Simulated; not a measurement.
Telling polymorphs of SrHfO3 apart by Hf-177

The numbers come from a DFT calculation (r2SCAN, plane waves and PAW, scalar-relativistic, 500 eV cutoff). Q(Hf-177) = 3365 mb, I = 7/2. The cells come from the Materials Project (computed, not necessarily observed phases), with the atoms as given. Spin–orbit coupling is left out, which moves gradients at and beside heavy atoms (Hf) by some per cent and at some sites by far more.

**Question.** Rank the structures by their largest Hf-177 |C_Q|, smallest first.
A.
SrHfO3
Space group Pnma (No. 62); a = 5.7770, b = 8.1407, c = 5.7605 Å.

| site | Wyckoff | site symmetry | x | y | z |
| --- | --- | --- | --- | --- | --- |
| Sr | 4c | .m. | 0.5244 | 0.2500 | 0.5052 |
| Hf | 4b | -1 | 0.0000 | 0.0000 | 0.5000 |
| O9 | 8d | 1 | 0.2807 | 0.4652 | 0.7193 |
| O17 | 4c | .m. | 0.9866 | 0.2500 | 0.4337 |
B.
SrHfO3
Space group Cmcm (No. 63); a = 8.1114, b = 8.2005, c = 8.1593 Å.

```
site  Wyckoff  site symmetry       x       y       z
 Sr1       4c            m2m  0.5000  0.5095  0.7500
 Sr3       4c            m2m  0.5000  0.0066  0.7500
  Hf       8d             -1  0.2500  0.7500  0.0000
  O9       8g            ..m  0.7071  0.7466  0.7500
 O13       8f            m..  0.5000  0.2810  0.5419
 O17       8e            2..  0.2830  0.0000  0.0000
```

**Answer.** B (125 MHz), A (203 MHz).

Of two timed runs behind this (inputs of 20 atoms), the shorter took 70 s of wall time and the longer 2 min, on one thread of Arm Neoverse V2 or Intel Xeon 6975P-C (Granite Rapids). Launch command of the longer: `dft run input.yaml --threads 1 --pin off --max-ram 3072MiB --backend cpu --events-out ev --progress --plain --runs-dir out`. The hosts were shared with other jobs. The program was a development build.
